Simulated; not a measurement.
## Calculated gradients around a point defect for ZnSe with Sr replacing Zn

Defect: Sr replacing Zn, neutral cell, 54 atoms; a supercell of ZnSe (zinc blende type, F-43m) built from a structure deposited in the COD, with the ions relaxed around the defect (PBE).

Space group F-43m (No. 216); a = 17.0028 Å.

| site | Wyckoff | site symmetry | x | y | z |
| --- | --- | --- | --- | --- | --- |
| Sr | 4a | -43m | 0.0000 | 0.0000 | 0.0000 |
| Zn2 | 48h | ..m | 0.1692 | 0.0007 | 0.1692 |
| Zn5 | 16e | .3m | 0.3333 | 0.8333 | 0.1667 |
| Zn9 | 16e | .3m | 0.6667 | 0.6667 | 0.3333 |
| Zn15 | 24f | 2.mm | 0.5000 | 0.6666 | 0.5000 |
| Se28 | 16e | .3m | 0.0957 | 0.9043 | 0.0957 |
| Se29 | 24g | 2.mm | 0.2500 | 0.9162 | 0.2500 |
| Se33 | 48h | ..m | 0.5834 | 0.7499 | 0.4166 |
| Se41 | 16e | .3m | 0.4167 | 0.5833 | 0.4167 |
| Se54 | 4c | -43m | 0.7500 | 0.2500 | 0.7500 |

One atom of each set is listed; the run and its k-mesh use a cell of 54 atoms with edges of 12.02, 12.02, 12.02 Å.

All values are calculated (DFT, PBE, plane waves and PAW, scalar-relativistic, 420 eV cutoff, Γ-centred 2×2×2 k-points, Fermi–Dirac smearing 0.01 eV), not measured.

V_zz is the principal component of the electric field gradient with the largest magnitude, η = (V_xx − V_yy)/V_zz and C_Q = eQV_zz/h.

Moments used: Q(87Sr) = 305.0 mb; Q(67Zn) = 122.0 mb. A dash for C_Q marks nuclei without such a moment.

(1) What gradients do the nuclei at and around the defect feel?

Results:

(1) The run is not spin-polarised.

```
site  atoms alike  distance (Å)  to the next image (Å)  V_zz (10²¹ V/m²)     η  C_Q (MHz)
  Sr            1          0.00                  12.02              0.00     –          0
Se28            4          2.82                   9.86             -22.6  0.00          –
 Zn2           12          4.07                   7.95             -1.22  0.46      -3.60
Se33           12          4.70                   8.38             -0.35  0.02          –
Zn15            6          5.67                   8.96             -0.10  0.85     -0.308
Se29            6          6.18                   6.18             -4.59  0.19          –
 Zn5            4          6.94                   6.94              0.17  0.00      0.506
 Zn9            4          6.94                   6.94             0.043  0.00      0.127
Se41            4          7.36                   7.36             -0.31  0.00          –
Se54            1          7.36                   7.36              0.00     –          –
```

In the pure host every site is cubic and has no gradient, so all of these come from the defect and its images; values under about 0.05 can also be noise of the relaxation.

The impurity has 4 Se at 2.82 Å.

The defect repeats with the cell of 54 atoms, so it feels its images. Se29, Zn5, Zn9, Se41 and Se54 lie about as near to a second image as to the first, so V_zz and η there (zeros too) aren't those beside a lone defect. The relaxation keeps the site symmetry -43m of the start, so the impurity can't leave its site; a start off the site could end lower. Without spin–orbit coupling (the program notes it for Sr) the gradients can shift by some per cent, and by up to a factor of two, as the program warns.

The relaxation (5 steps) took 4.7 min of wall time (18 min of CPU time) and 5.9 GiB at its peak, on 4 threads of Arm Neoverse V1 (aarch64; 8 cores open to the job, memory cap 8.0 GiB, no GPU), a shared host with a load of 0.8 a core.
